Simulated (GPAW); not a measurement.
Crystal: Si.

```
CELL_PARAMETERS angstrom
0.00000 2.72185 2.72185
2.72185 0.00000 2.72185
2.72185 2.72185 0.00000
ATOMIC_POSITIONS crystal
Si 0.50000 0.50000 0.50000
Si 0.75000 0.75000 0.75000
```

Base run:

```yaml
Program: GPAW 26.7.0
Functional: PBEsol
Potentials_or_basis: PAW data sets generated in the run's folder for this functional
Cutoff: 600 eV
Basis: pw
k_mesh: 8 × 8 × 8
Occupations: fermi-dirac, width 0.05 eV
Spin: no spin polarisation
```

Its results: band gap on the k mesh 0.52 eV, indirect (least direct gap 2.52 eV); pressure -0.3 GPa.

Question: The run is repeated on the same cell with these changes: functional from PBEsol to r2SCAN; potentials or basis from PAW data sets generated in the run's folder for this functional to GPAW PAW data sets (gpaw-data 1.2.1). What comes out?

Answer: Band gap on the k mesh 0.82 eV, indirect (least direct gap 2.75 eV); pressure 0.3 GPa.

Caveats: the PAW data sets were made with another functional, which shifts forces and pressure a little (some runs).

A k mesh can miss the band edges.

Wall-clock times with 2 atoms in the input: PBEsol band structure, 10 s on one thread of AMD EPYC 9R45 (Zen 5); r2SCAN band structure, 81 s on one thread of Intel Xeon Platinum 8259CL (Skylake/Cascade Lake). This isn't a like-for-like benchmark. The hosts were shared with other jobs, which can slow a run.
